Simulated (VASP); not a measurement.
**Si7Ge: single point with PBE**

Crystal: Si7Ge.

```xyz
8
Lattice="5.4654 0.0000 0.0000 0.0000 5.4654 0.0000 0.0000 0.0000 5.4654" Properties=species:S:1:pos:R:3 pbc="T T T"
Si    1.3806    1.3806    1.3806
Si    0.0000    2.7327    2.7327
Si    2.7327    2.7327    0.0000
Si    2.7327    0.0000    2.7327
Si    4.0848    1.3806    4.0848
Si    4.0848    4.0848    1.3806
Si    1.3806    4.0848    4.0848
Ge    0.0000    0.0000    0.0000
```

The cell comes from a database or a generator and needn't be the stable form of this composition.

```yaml
Program: VASP 6.6.1
Task: single point
Functional: PBE
Potentials_or_basis: VASP PAW PBE potentials, release 64 (Si, Ge_d)
Cutoff: 520 eV
k_mesh: 4 × 4 × 4
Occupations: gaussian, width 0.1 eV
Spin: no spin polarisation
```

The pressure is 1.6 GPa. The largest force is 0.047 eV/Å and the band gap on the k mesh is 0.40 eV, direct.

Forces on the atoms (eV/Å):
```
Si   0.027  0.027  0.027
Si   0.000  0.000  0.000
Si   0.000  0.000  0.000
Si   0.000  0.000  0.000
Si  -0.027  0.027 -0.027
Si  -0.027 -0.027  0.027
Si   0.027 -0.027 -0.027
Ge   0.000  0.000  0.000
```

Levels at points of the mesh, in eV from the valence-band top:
```tsv
k point	band 18	band 19	band 20	band 21	band 22	band 23	band 24	band 25
(0.00, 0.00, 0.00)	-2.84	0.00	0.00	0.00	0.40	0.78	0.78	0.78
(0.50, 0.00, 0.00)	-1.96	-1.96	-1.83	-1.83	1.03	1.21	3.10	3.12
(0.50, 0.50, 0.00)	-1.47	-1.35	-1.27	-1.27	2.32	2.32	2.40	2.60
(0.50, 0.50, 0.50)	-1.28	-1.09	-1.09	-1.09	1.03	1.47	1.47	1.47
```

It took 25 s on 1 thread of Intel(R) Xeon(R) 6975P-C (Granite Rapids), on a shared host, peak memory 0.26 GiB.

A k mesh can miss the band edges. A hybrid or GW would open this gap; PBE tends to underestimate it.
